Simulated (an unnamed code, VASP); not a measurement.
## Cr: VASP beside the unnamed code

```
CELL_PARAMETERS angstrom
-1.42392 1.42392 1.42392
1.42392 -1.42392 1.42392
1.42392 1.42392 -1.42392
ATOMIC_POSITIONS crystal
Cr 0.00000 0.00000 0.00000
```

Alike in both runs: functional PBE; k mesh 20 × 20 × 20; occupations gaussian, width 0.1 eV; no spin polarisation.

The unnamed code relaxed the structure, and its values are those at the end. VASP's run is a single point on that final structure, the one shown.

```csv
,VASP,unnamed code
version,VASP 6.6.1,unnamed code
potentials or method,"VASP PAW PBE potentials, release 64 (Cr_pv)","scalar-relativistic, plane waves, PAW"
plane-wave cutoff (eV),520,420
valence electrons in the cell,12,14
```

VASP gave:

* gap on the k mesh at the Fermi level (eV): none
* pressure (GPa): -1.1

Q: What did the unnamed code give for the same quantities?

A: gap on the k mesh at the Fermi level (eV): none; pressure (GPa): 0.0.

A gap of «none» marks a metal or a gap that the smearing closes. With one functional, cell and mesh, what is left measures potentials, basis and numerics. The two sets of potentials don't hold the same shells in valence.

Caveats: the run has no spin polarisation. Spin polarisation is off, so any magnetic state and its effect on volume and gap are missing.

Run times:

- unnamed code: 3.8 s of wall time on 2 threads of an Arm Neoverse V2, started by `dft run input.yaml --threads 2 --pin off --max-ram 5120MiB --backend cpu --events-out ev --progress --plain --runs-dir out`.

Each run was timed once on a shared host, so it is rough. The unnamed code's time covers its whole relaxation, of 4 steps. The unnamed code was a development build. These times show the scale of the cost.
